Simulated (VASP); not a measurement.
# HgS (F-43m) in VASP: further runs

Aim: see how the results for HgS move with the level of theory and the settings. Levels: PBE, PBEsol0, BLYP+D3. Tasks: single point, relaxation of cell and atoms.

Everything below comes from runs of VASP 6.6.1. Logs are shortened: lines on timing, memory, paths and dates and some standing lists are left out, and cuts for length are marked.

## 1. The structure

Symmetry: F-43m, No. 216, cubic system. The conventional cell has a = 5.852 Å, b = 5.852 Å, c = 5.852 Å, α = 90.00°, β = 90.00°, γ = 90.00°. Hg (site symmetry -43m) is surrounded by 4 S at 2.53 Å. S (site symmetry -43m) is surrounded by 4 Hg at 2.53 Å.

Measurements of this composition are mostly on another form, of space group No. 152.

## 2. Single point, PBE

Input file INCAR:

```
  PREC = Accurate
  ENCUT = 520
  EDIFF = 1E-6
  ISMEAR = 0
  SIGMA = 0.015
  LREAL = False
  LASPH = True
  NELM = 60
  ALGO = Normal
  ISIF = 2
  LWAVE = False
  LCHARG = True
  GGA = PE
  LELF = True
  LVHAR = True
```

Input file KPOINTS:

```
Automatic mesh
0
Gamma
  8 8 8
```

Input file POSCAR:

```
HgS
1.0
    0.0000000000      2.9258500000      2.9258500000
    2.9258500000      0.0000000000      2.9258500000
    2.9258500000      2.9258500000      0.0000000000
Hg S
1 1
Direct
    0.0000000000      0.0000000000      0.0000000000
    0.7500000000      0.7500000000      0.7500000000
```

Potentials or basis: VASP PAW PBE potentials, release 64 (Hg, S).

Command:

```sh
$ cat potpaw_PBE.64/Hg/POTCAR potpaw_PBE.64/S/POTCAR > POTCAR
$ mpirun -np 1 vasp_std > vasp.out
```

OUTCAR:

```text
PREC = Accurate
   ENCUT = 520
   EDIFF = 1E-6
   ISMEAR = 0
   LREAL = False
   LASPH = True
   NELM = 60
   ISIF = 2
   GGA = PE

 ion  position               nearest neighbor table
   1  0.000  0.000  0.000-   2 2.53   2 2.53   2 2.53   2 2.53
   2  0.750  0.750  0.750-   1 2.53   1 2.53   1 2.53   1 2.53

  LATTYP: Found a face centered cubic cell.
 ALAT       =     5.8517000000

  Lattice vectors:

 A1 = (   0.0000000000,   2.9258500000,   2.9258500000)
 A2 = (   2.9258500000,   0.0000000000,   2.9258500000)
 A3 = (   2.9258500000,   2.9258500000,   0.0000000000)

Analysis of symmetry for initial positions (statically):
=====================================================================
 Subroutine PRICEL returns:
 Original cell was already a primitive cell.

 Routine SETGRP: Setting up the symmetry group for a
 face centered cubic supercell.

 Subroutine GETGRP returns: Found 24 space group operations
 (whereof 24 operations were pure point group operations)
 out of a pool of 48 trial point group operations.

The static configuration has the point symmetry T_d .

Analysis of symmetry for dynamics (positions and initial velocities):
=====================================================================
 Subroutine PRICEL returns:
 Original cell was already a primitive cell.

 Routine SETGRP: Setting up the symmetry group for a
 face centered cubic supercell.

 Subroutine GETGRP returns: Found 24 space group operations
 (whereof 24 operations were pure point group operations)
 out of a pool of 48 trial point group operations.

The dynamic configuration has the point symmetry T_d .

 Subroutine INISYM returns: Found 24 space group operations
 (whereof 24 operations are pure point group operations),
 and found     1 'primitive' translations

----------------------------------------------------------------------------------------

                                     Primitive cell

  volume of cell :      50.0941

  direct lattice vectors                    reciprocal lattice vectors
     0.000000000  2.925850000  2.925850000    -0.170890510  0.170890510  0.170890510
     2.925850000  0.000000000  2.925850000     0.170890510 -0.170890510  0.170890510
     2.925850000  2.925850000  0.000000000     0.170890510  0.170890510 -0.170890510

  length of vectors
     4.137776751  4.137776751  4.137776751     0.295991047  0.295991047  0.295991047

  position of ions in fractional coordinates (direct lattice)
     0.000000000  0.000000000  0.000000000
     0.750000000  0.750000000  0.750000000

  ion indices of the primitive-cell ions
   primitive index   ion index
                 1           1
                 2           2

----------------------------------------------------------------------------------------

 KPOINTS: Automatic mesh

Automatic generation of k-mesh.
 Grid dimensions read from file:
 generate k-points for:    8    8    8

 Generating k-lattice:

  Cartesian coordinates                     Fractional coordinates (reciprocal lattice)
    -0.021361314  0.021361314  0.021361314     0.125000000  0.000000000  0.000000000
     0.021361314 -0.021361314  0.021361314     0.000000000  0.125000000  0.000000000
     0.021361314  0.021361314 -0.021361314     0.000000000  0.000000000  0.125000000

  Length of vectors
     0.036998881  0.036998881  0.036998881

  Shift w.r.t. Gamma in fractional coordinates (k-lattice)
     0.000000000  0.000000000  0.000000000

 Subroutine IBZKPT returns following result:
 ===========================================

 Found     29 irreducible k-points:

 Following reciprocal coordinates:
            Coordinates               Weight
  0.000000  0.000000  0.000000      1.000000
  0.125000  0.000000  0.000000      8.000000
  0.250000  0.000000  0.000000      8.000000
  0.375000  0.000000  0.000000      8.000000
  0.500000  0.000000  0.000000      4.000000
  0.125000  0.125000  0.000000      6.000000
[... 16 lines left out ...]
  0.500000  0.250000  0.125000     48.000000
 -0.375000  0.250000  0.125000     24.000000
 [... further k-points ...]
   k-points           NKPTS =     29   k-points in BZ     NKDIM =     29   number of bands    NBANDS=     13
   number of dos      NEDOS =    301   number of ions     NIONS =      2
   total plane-waves  NPLWV =  32768
   dimension x,y,z NGX =    32 NGY =   32 NGZ =   32
   dimension x,y,z NGXF=    64 NGYF=   64 NGZF=   64
   ions per type =               1   1
   NGX,Y,Z   is equivalent  to a cutoff of  12.86, 12.86, 12.86 a.u.
   NGXF,Y,Z  is equivalent  to a cutoff of  25.71, 25.71, 25.71 a.u.
 SYSTEM =  unknown system
   PREC   = accura    normal or accurate (medium, high low for compatibility)
   ISTART =      0    job   : 0-new  1-cont  2-samecut
   ICHARG =      2    charge: 1-file 2-atom 10-const
   ISPIN  =      1    spin polarized calculation?
   LNONCOLLINEAR =      F non collinear calculations
   LSORBIT =      F    spin-orbit coupling
   LASPH  =      T    aspherical Exc in radial PAW
   ENCUT  =  520.0 eV  38.22 Ry    6.18 a.u.   7.69  7.69  7.69*2*pi/ulx,y,z
   NELM   =     60;   NELMIN=  2; NELMDL= -5     # of ELM steps
   EDIFF  = 0.1E-05   stopping-criterion for ELM
   LREAL  =      F    real-space projection
   EDIFFG = 0.1E-04   stopping-criterion for IOM
   NSW    =      0    number of steps for IOM
   IBRION =     -1    ionic relax: 0-MD 1-quasi-New 2-CG
   NFREE  =      0    steps in history (QN), initial steepest desc. (CG)
   ISIF   =      2    stress and relaxation
   ISYM   =      2    0-nonsym 1-usesym 2-fastsym
   POTIM  = 0.5000    time-step for ionic-motion
   TEBEG  =    0.0;   TEEND  =   0.0 temperature during run
   PSTRESS=    0.0 pullay stress
   NELECT =      18.0000    total number of electrons
   NUPDOWN=      -1.0000    fix difference up-down
   EMIN   =  10.00;   EMAX   =-10.00  energy-range for DOS
   EFERMI =   0.00;   METHOD = LEGACY
   ISMEAR =     0;   SIGMA  =   0.01  broadening in eV -4-tet -1-fermi 0-gaus
   EFERMI_NEDOS =   21; number of points for ismear=-14 and -15
   IALGO  =     38    algorithm
   IMIX   =      4    mixing-type and parameters
     AMIX     =   0.40;   BMIX     =  1.00
     AMIX_MAG =   1.60;   BMIX_MAG =  1.00
  volume/ion in A,a.u.               =      25.05       169.03
  Fermi-wavevector in a.u.,A,eV,Ry     =   1.163868  2.199391 18.430288  1.354588
  Thomas-Fermi vector in A             =   2.300412
   LORBIT       =      0    0 simple, 1 ext, 2 COOP (PROOUT), +10 PAW based schemes
   GGA     = PE    functional components
   LHFCALC =     F    Hartree Fock is set to
   AEXX    =    0.0000 exact exchange contribution
   IVDW    =     0    specifies the selected vdW correction
   LEPSILON=     F    determine dielectric tensor
   LRPA    =     F    only Hartree local field effects (RPA)
 non-spin polarized calculation
 Gauss-broadening in eV      SIGMA  =   0.01
  energy-cutoff  :      520.00
  volume of cell :       50.09
 maximum number of plane-waves:      1365
   NGX = 15   NGY = 15   NGZ = 15

 number of electron      17.9999999 magnetization

 Free energy of the ion-electron system (eV)
  ---------------------------------------------------
  ext. energy  EPLUGINS =         0.00000000
  ---------------------------------------------------
  free energy    TOTEN  =        -4.50125775 eV

  energy without entropy =       -4.50121255  energy(sigma->0) =       -4.50123515

 E-fermi :   2.1419     XC(G=0):  -9.3000

 val. band max:        2.1373543630   @ k =   0.0000   0.0000   0.0000
 cond. band min:       2.9396933822   @ k =   0.1250   0.0000   0.0000
 fundamental gap:      0.8023390192
 Fermi energy:         2.1419228320

 k-point     1 :       0.0000    0.0000    0.0000
  band No.  band energies     occupation
      1     -11.1510      2.00000
      2      -4.9707      2.00000
      3      -4.9707      2.00000
      4      -4.9707      2.00000
      5      -4.0577      2.00000
      6      -4.0577      2.00000
      7       1.6918      2.00000
      8       2.1374      1.33334
      9       2.1374      1.33333
     10       2.1374      1.33333
     11       8.1617      0.00000
     12       8.1617      0.00000
     13       8.1617      0.00000

 k-point     2 :       0.1250    0.0000    0.0000
  band No.  band energies     occupation
      1     -11.0751      2.00000
      2      -4.9442      2.00000
      3      -4.9335      2.00000
      4      -4.9335      2.00000
      5      -4.0604      2.00000
      6      -4.0604      2.00000
      7       0.6353      2.00000
      8       1.9849      2.00000
      9       1.9849      2.00000
     10       2.9397      0.00000
     11       7.7763      0.00000
     12       8.3698      0.00000
     13       8.3698      0.00000

 k-point     3 :       0.2500    0.0000    0.0000
  band No.  band energies     occupation
      1     -10.8866      2.00000
      2      -4.8514      2.00000
      3      -4.8514      2.00000
      4      -4.7937      2.00000
      5      -4.0514      2.00000
      6      -4.0514      2.00000
      7      -0.8164      2.00000
      8       1.6340      2.00000
      9       1.6340      2.00000
     10       3.5507      0.00000
     11       7.7564      0.00000
     12       8.7453      0.00000
     13       8.7453      0.00000

 k-point     4 :       0.3750    0.0000    0.0000
  band No.  band energies     occupation
      1     -10.6913      2.00000
      2      -4.7857      2.00000
      3      -4.7857      2.00000
      4      -4.3646      2.00000
      5      -4.0134      2.00000
      6      -4.0134      2.00000
      7      -2.2814      2.00000
      8       1.2967      2.00000
      9       1.2967      2.00000
     10       3.7300      0.00000
     11       8.5333      0.00000
     12       8.8988      0.00000
     13       8.8988      0.00000

 k-point     5 :       0.5000    0.0000    0.0000
  band No.  band energies     occupation
      1     -10.6087      2.00000
      2      -4.7648      2.00000
      3      -4.7648      2.00000
      4      -3.9869      2.00000
      5      -3.9869      2.00000
      6      -3.6509      2.00000
      7      -3.3896      2.00000
      8       1.1585      2.00000
      9       1.1585      2.00000
     10       3.7439      0.00000
     11       8.9018      0.00000
     12       8.9018      0.00000
     13       9.0826      0.00000
[... 257 lines left out ...]
 k-point    22 :       0.3750    0.2500    0.1250
  band No.  band energies     occupation
      1     -10.7438      2.00000
      2      -4.8521      2.00000
      3      -4.7211      2.00000
      4      -4.6492      2.00000
      5      -4.0982      2.00000
      6      -3.9760      2.00000
      7      -1.1888      2.00000
      8       0.4833      2.00000
      9       1.2024      2.00000
     10       4.6557      0.00000
     11       6.9620      0.00000
     12       8.7979      0.00000
     13       9.6387      0.00000

 k-point    23 :       0.5000    0.2500    0.1250
  band No.  band energies     occupation
      1     -10.5860      2.00000
      2      -4.7343      2.00000
      3      -4.6640      2.00000
      4      -4.3641      2.00000
      5      -4.0131      2.00000
      6      -3.9148      2.00000
      7      -2.2349      2.00000
      8      -0.0354      2.00000
      9       0.8417      2.00000
     10       5.0442      0.00000
     11       7.5661      0.00000
     12       8.5039      0.00000
     13      10.0449      0.00000

 k-point    24 :      -0.3750    0.2500    0.1250
  band No.  band energies     occupation
      1     -10.5199      2.00000
      2      -4.7102      2.00000
      3      -4.6320      2.00000
      4      -4.1342      2.00000
      5      -4.0285      2.00000
      6      -3.6031      2.00000
      7      -3.0155      2.00000
      8      -0.1606      2.00000
      9       0.6493      2.00000
     10       5.1186      0.00000
     11       7.7757      0.00000
     12       8.7778      0.00000
     13      10.1978      0.00000

 [... further k-points ...]

------------------------ aborting loop because EDIFF is reached ----------------------------------------

  FORCE on cell =-STRESS in cart. coord.  units (eV):
  Direction    XX          YY          ZZ          XY          YZ          ZX
  --------------------------------------------------------------------------------------
  -------------------------------------------------------------------------------------
  Total        1.4657794      1.4657794      1.4657794      0.0000000      0.0000000      0.0000000
  in kB       46.8805849     46.8805849     46.8805849      0.0000000      0.0000000      0.0000000
  external PRESSURE =      46.8805849 kB  Pullay stress =       0.0000000 kB

 VOLUME and BASIS-vectors are now :
 -----------------------------------------------------------------------------
  energy-cutoff  :      520.00
  volume of cell :       50.09
      direct lattice vectors                 reciprocal lattice vectors
     0.000000000  2.925850000  2.925850000    -0.170890510  0.170890510  0.170890510
     2.925850000  0.000000000  2.925850000     0.170890510 -0.170890510  0.170890510
     2.925850000  2.925850000  0.000000000     0.170890510  0.170890510 -0.170890510

 POSITION                                       TOTAL-FORCE (eV/Angst)
 -----------------------------------------------------------------------------------
      0.00000      0.00000      0.00000        -0.000000     -0.000000     -0.000000
      4.38877      4.38877      4.38877         0.000000      0.000000      0.000000
 -----------------------------------------------------------------------------------
    total drift:                               -0.000000     -0.000000     -0.000000

  FREE ENERGIE OF THE ION-ELECTRON SYSTEM (eV)
  ---------------------------------------------------
  free  energy   TOTEN  =        -4.5012577472 eV

  energy  without entropy=       -4.5012125531  energy(sigma->0) =       -4.50123515
```

Wall time 17 s (1 thread of Intel Xeon Platinum 8259CL at 2.50GHz (Skylake/Cascade Lake), shared host); peak memory 0.18 GiB.

Results:

- Free energy: -4.5013 eV
- Pressure: 4.7 GPa
- Band gap on the k mesh: none (metal or under the smearing width)

Levels at points of the mesh, in eV from the Fermi level:
```
           k point  band 6  band 7  band 8  band 9  band 10  band 11  band 12  band 13
(0.00, 0.00, 0.00)   -6.20   -0.45    0.00    0.00     0.00     6.02     6.02     6.02
(0.50, 0.00, 0.00)   -5.79   -5.53   -0.98   -0.98     1.60     6.76     6.76     6.94
(0.50, 0.50, 0.00)   -5.77   -4.87   -2.34   -2.34     3.22     3.42     8.56    10.26
```

Spin-orbit coupling is left out, which matters for the levels of Hg.

## 3. Relaxation of cell and atoms, PBEsol0

POSCAR is that of step 2.

Input file INCAR.step1:

```
SYSTEM = HgS
PREC = Accurate ; ENCUT = 600
EDIFF = 1E-5 ; ISMEAR = -1
SIGMA = 0.05 ; LREAL = .False.
LASPH = .True. ; NELM = 80
ALGO = Normal ; LWAVE = .True.
LCHARG = .False. ; GGA = PE
```

Input file INCAR.step2:

```
SYSTEM = HgS
PREC = Accurate ; ENCUT = 600
EDIFF = 1E-7 ; ISMEAR = -1
SIGMA = 0.05 ; LREAL = .False.
LASPH = .True. ; NELM = 80
ALGO = Normal ; ISIF = 3
LWAVE = .False. ; LCHARG = .False.
GGA = PS ; LHFCALC = .True.
AEXX = 0.25 ; PRECFOCK = Normal
IBRION = 2 ; NSW = 60
EDIFFG = -0.01 ; ISTART = 1
```

Input file KPOINTS:

```
Automatic mesh
0
Gamma
  4 4 4
  0 0 0
```

Potentials or basis: VASP PAW PBE potentials, release 64 (Hg, S).

Command:

```sh
$ cat potpaw_PBE.64/Hg/POTCAR potpaw_PBE.64/S/POTCAR > POTCAR
$ cp INCAR.step1 INCAR
$ mpirun -np 1 vasp_std > vasp.out
$ cp INCAR.step2 INCAR
$ mpirun -np 1 vasp_std > vasp.out
```

Wall time 46 min (1 thread of Intel Xeon Platinum 8259CL at 2.50GHz (Skylake/Cascade Lake), shared host); peak memory 0.23 GiB.

It converged, with:

- Free energy: -6.9537 eV
- Relaxed volume: 25.14 Å³/atom
- Relaxed cell: a = 4.143 Å, b = 4.143 Å, c = 4.143 Å, α = 60.00°, β = 60.00°, γ = 60.00°
- Space group after relaxing (to 0.05 Å): F-43m (No. 216)
- Energy gained by relaxing: 0.1 meV/atom
- Ionic steps: 3
- Pressure after relaxing: 0.0 GPa
- Band gap on the k mesh: 1.06 eV, direct

Step by step:
| step | energy change (eV) | largest force (eV/Å) | pressure (GPa) | volume (Å³) |
| --- | --- | --- | --- | --- |
| 1 | 0.0000 | 0.0000 | 0.24 | 50.09 |
| 2 | -0.0001 | 0.0000 | -0.11 | 50.36 |
| 3 | -0.0001 | 0.0000 | 0.00 | 50.27 |

Final structure:
```
Hg S
1.0
     0.00000    2.92936    2.92936
     2.92936    0.00000    2.92936
     2.92936    2.92936    0.00000
Hg S
1 1
Direct
  0.00000 0.00000 0.00000
  0.75000 0.75000 0.75000
```

Levels at points of the mesh, in eV from the valence-band top:
| k point | band 5 | band 6 | band 7 | band 8 | band 9 | band 10 | band 11 | band 12 | band 13 |
| --- | --- | --- | --- | --- | --- | --- | --- | --- | --- |
| (0.00, 0.00, 0.00) | -7.19 | -7.19 | 0.00 | 0.00 | 0.00 | 1.06 | 7.73 | 7.73 | 7.73 |
| (0.50, 0.00, 0.00) | -7.12 | -6.75 | -5.98 | -1.08 | -1.08 | 3.21 | 8.50 | 8.50 | 8.72 |
| (0.50, 0.50, 0.00) | -7.03 | -6.72 | -5.34 | -2.57 | -2.57 | 4.83 | 4.93 | 10.34 | 12.34 |

Caveat: the k mesh is coarse (spacing up to 0.46 Å⁻¹), so the values aren't converged, least of all with exact exchange; the PAW data sets were made with another functional, which shifts forces and pressure a little; spin-orbit coupling is left out, which moves the levels of the heavy elements. Zero-point motion and thermal expansion aren't in these numbers.

(Part 1 of 2 ends here.)
